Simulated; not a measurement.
The system is Ge2Mo.

```xyz
3
Lattice="-1.6601 1.6601 4.0932 1.6601 -1.6601 4.0932 1.6601 1.6601 -4.0932" Properties=species:S:1:pos:R:3 pbc="T T T"
Mo    0.0000    0.0000    0.0000
Ge    0.0000    0.0000    2.7697
Ge    0.0000    0.0000    5.4167
```

The cell comes from a database or a generator and needn't be the stable form of this composition.

Base run:

| Property | Result |
| --- | --- |
| Program | unnamed code |
| Functional | PBEsol |
| Potentials or basis | built-in PAW |
| Cutoff | 420 eV (not typed: the program's choice for these potentials) |
| k mesh | 11 × 11 × 11 |
| Occupations | fermi-dirac, width 0.05 eV |
| Spin | no spin polarisation |

Its results: band gap on the k mesh none (metal or under the smearing width); pressure -2.3 GPa; largest force 0.062 eV/Å.

Question: The run is repeated on the same cell with these changes: hubbard terms from none to Mo d U = 2 eV; hubbard projectors from none to ortho-atomic (the default). What comes out?

Answer: Band gap on the k mesh none (metal or under the smearing width); pressure -2.7 GPa; largest force 0.061 eV/Å.

Caveats: the PAW data sets come from PBE, with cores solved anew for the run's functional, which leaves a small shift of forces and pressure; U without spin polarisation on a metal has little footing (some runs); the U is typed as a test and isn't derived for this compound (some runs).

Timing: of two timed runs behind this (inputs of 3 atoms), the shorter took 24 s of wall time and the longer 33 s, on 2 threads of Intel Xeon at 2.5 GHz (Skylake/Cascade Lake). Launch command: `dft run input.yaml --threads 2 --pin off --max-ram 5632MiB --backend cpu --events-out ev --progress --plain --runs-dir out`. The hosts were shared, so the times are rough. The program was a development build.
